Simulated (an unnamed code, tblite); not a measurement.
# K2TeBr6 with GFN2-xTB from a Python script

These are simulated results from tblite 0.8.0, not measurements. The cell began as a measured structure and was relaxed with r2SCAN+rVV10 in plane waves (unnamed code). All runs are without spin polarisation.

The symmetry is Fm-3m (No. 225, cubic); conventional cell a = 10.616 Å, 33.23 Å³ an atom. K has 12 Br at 3.75 Å; Te has 6 Br at 2.70 Å; Br has 1 Te at 2.70 Å and 4 K at 3.75 Å.

tblite solves periodic systems at the zone centre alone, so the script builds a cluster of 1×1×1 conventional cells (36 atoms), which folds in a coarse mesh of k points.

The script, run.py:

```python
import json
from ase import Atoms
from ase.build import make_supercell
from ase.units import Bohr, GPa, Hartree
from tblite.interface import Calculator

atoms = Atoms(['K', 'K', 'Te', 'Br', 'Br', 'Br', 'Br', 'Br', 'Br'],
              cell=[[0.0, 5.3078477, 5.3078477], [5.3078477, 0.0, 5.3078477], [5.3078477, 5.3078477, 0.0]],
              scaled_positions=[[0.25, 0.25, 0.25], [0.75, 0.75, 0.75], [0.0, 0.0, 0.0], [0.745738536, 0.254261464, 0.254261464], [0.254261464, 0.745738536, 0.254261464], [0.254261464, 0.745738536, 0.745738536], [0.745738536, 0.254261464, 0.745738536], [0.254261464, 0.254261464, 0.745738536], [0.745738536, 0.745738536, 0.254261464]],
              pbc=True)
cluster = make_supercell(atoms, [[-1, 1, 1], [1, -1, 1], [1, 1, -1]])
calc = Calculator('GFN2-xTB', cluster.numbers, cluster.positions / Bohr, lattice=cluster.cell[:] / Bohr, periodic=cluster.pbc)
calc.set('temperature', 0.02 / Hartree)
calc.set('max-iter', 150)
res = calc.singlepoint()
levels = res.get('orbital-energies') * Hartree
nv = round(res.get('orbital-occupations').sum() / 2)
cells = len(cluster) // len(atoms)
out = {'energy_per_cell': res.get('energy') * Hartree / cells, 'homo': levels[nv - 1], 'lumo': levels[nv],
       'stress': (-res.get('virial') * Hartree / cluster.get_volume() / GPa).tolist(), 'charges': res.get('charges')[:len(atoms)].tolist(), 'electrons': 2 * nv / cells}
json.dump(out, open('results.json', 'w'))
for key, value in out.items():
    print(key, value)
```

Command: `python run.py`.

What it printed:

```
------------------------------------------------------------
  cycle        total energy    energy error   density error
------------------------------------------------------------
      1     -109.0713061560  -1.0912744E+02   3.6790808E-01
      2     -60.94717012162   4.8124136E+01   7.8234647E-01
      3     -113.4851933431  -5.2538023E+01   1.8343466E-01
      4     -110.7010062957   2.7841870E+00   2.1714743E-01
      5     -110.8769430573  -1.7593676E-01   1.8710540E-01
      6     -113.9453405992  -3.0683975E+00   4.5400754E-02
      7     -113.9439312786   1.4093206E-03   4.3107105E-02
      8     -113.9244389981   1.9492281E-02   3.5511894E-02
      9     -113.9370441292  -1.2605131E-02   2.6393429E-02
     10     -113.9444040947  -7.3599654E-03   2.0446980E-02
     11     -113.9505537922  -6.1496976E-03   2.9798195E-03
     12     -113.9506934289  -1.3963670E-04   1.4916061E-03
     13     -113.9507018107  -8.3818095E-06   1.0218652E-03
     14     -113.9507083711  -6.5604059E-06   1.9494354E-04
     15     -113.9507090296  -6.5845933E-07   1.1558424E-04
     16     -113.9507092353  -2.0571676E-07   6.8085412E-05
     17     -113.9507094572  -2.2185284E-07   1.6040602E-05
------------------------------------------------------------

energy_per_cell -775.1891856974166
homo -11.056022625295238
lumo -7.718379166359614
stress [[-0.30111180860376924, -1.2140883806699202e-06, -1.5003805260317838e-06], [-1.214088380696983e-06, -0.30111180860410897, -1.4679993411095718e-06], [-1.500380525990624e-06, -1.4679993410981493e-06, -0.3011118086023195]]
charges [0.7027154485054938, 0.7027081942959807, 0.3216471606128023, -0.28785419737389456, -0.2878541976951417, -0.28785492923118866, -0.28785492955164177, -0.28785419761382897, -0.2878549294722062]
electrons 50.0
```

The cycle table is in hartree for the whole cluster, and the lines after it are in eV (the energy for one cell). The printed stress is in GPa and positive in compression, and the pressure is its mean diagonal.

GFN2-xTB gives a gap of 3.34 eV. On the same cell, plane-wave PBE (unnamed code, 4×4×4 k points and the special points) gives a gap of 1.80 eV and r2SCAN a gap of 1.99 eV; on shared hosts these took about 14 and 30 core-seconds on the 9-atom cell. Spin-orbit coupling, left out in all these runs, can cut or reorder the gap by tenths of an eV, up to about 1 eV with Pb or Bi. xTB was fitted to molecules, so gaps, charges and pressures of solids can be far off, and the gap also depends on the size of the cluster.

The same script was run on cells scaled at fixed shape and fractional coordinates:

| volume (Å³/atom) | energy (meV/atom) | pressure (GPa, positive in compression) | gap (eV) |
| --- | --- | --- | --- |
| 29.24 | 59.3 | 4.15 | 3.64 |
| 31.24 | 24.9 | 1.59 | 3.51 |
| 33.23 | 0.0 | -0.30 | 3.34 |
| 35.22 | 12.1 | -1.61 | 3.14 |
| 37.22 | 38.2 | -2.54 | 2.93 |

The pressure crosses zero near 32.9 Å³/atom, but the curve is too rough for a fit.

xTB was fitted mostly to molecules, and a small cluster samples few k points, so gaps, pressures and kinks along a curve can be far from a solid's.

Spin-orbit coupling is left out, which matters wherever the heavy atoms make up the band edges.
